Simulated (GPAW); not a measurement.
Set up this calculation in GPAW 26.7.0, as an ASE script.

```yaml
Task: single point
Functional: PBE
Potentials_or_basis: GPAW PAW data sets (gpaw-data 1.2.1)
Cutoff: 600 eV
Basis: pw
k_mesh: 8 × 8 × 8
Occupations: gaussian, width 0.02 eV
Spin: no spin polarisation
Maxiter: 150
```

Crystal: SnP.

```xyz
2
Lattice="0.0000 2.7793 2.7793 2.7793 0.0000 2.7793 2.7793 2.7793 0.0000" Properties=species:S:1:pos:R:3 pbc="T T T"
Sn    2.7793    2.7793    2.7793
P     0.0000    0.0000    0.0000
```

The cell comes from a database or a generator and needn't be the stable form of this composition.

One way to write it, as run:

run.py

```python
from ase import Atoms
from ase.dft.bandgap import bandgap
from ase.io import write
from ase.units import Bohr, GPa
from gpaw import GPAW, PW
from gpaw.elf import elf_from_dft_calculation

atoms = Atoms(['Sn', 'P'],
              cell=[[0.0, 2.7793363473, 2.7793363473],
                    [2.7793363473, 0.0, 2.7793363473],
                    [2.7793363473, 2.7793363473, 0.0]],
              scaled_positions=[[0.5, 0.5, 0.5],
                                [0.0, 0.0, 0.0]],
              pbc=True)

calc = GPAW(mode=PW(600),
            xc='PBE',
            kpts={'size': (8, 8, 8), 'gamma': True},
            occupations={'name': 'methfessel-paxton', 'order': 0, 'width': 0.02},
            nbands=18,
            convergence={'density': 1e-05, 'energy': 1e-05},
            maxiter=150,
            txt='gpaw.txt')
atoms.calc = calc
energy = atoms.get_potential_energy()
forces = atoms.get_forces()
stress = atoms.get_stress()
calc.write('gs.gpw')
write('result.traj', atoms)
print(f'Energy: {energy:.6f} eV')
print('Forces (eV/A):')
print(forces.round(4))
print('Stress (GPa):', (stress / GPa).round(3))
print('Fermi level:', round(calc.get_fermi_level(), 4), 'eV')
print(f'Gap: {bandgap(calc)[0]:.4f} eV, direct: {bandgap(calc, direct=True)[0]:.4f} eV')

# fields on the real-space grid
write('density.cube', atoms, data=calc.get_pseudo_density() * Bohr**3)
write('potential.cube', atoms, data=calc.get_electrostatic_potential())
write('elf.cube', atoms, data=elf_from_dft_calculation(calc).data)
```

Potentials or basis: GPAW PAW data sets (gpaw-data 1.2.1), pw.

Command:

```bash
$ OMP_NUM_THREADS=1 python run.py
```

Results of the run:

- Pressure: 1.0 GPa
- Band gap on the k mesh: none (metal or under the smearing width)

It took 12 s on 1 thread of Intel(R) Xeon(R) Platinum 8488C (Sapphire Rapids), on a shared host, peak memory 0.16 GiB.
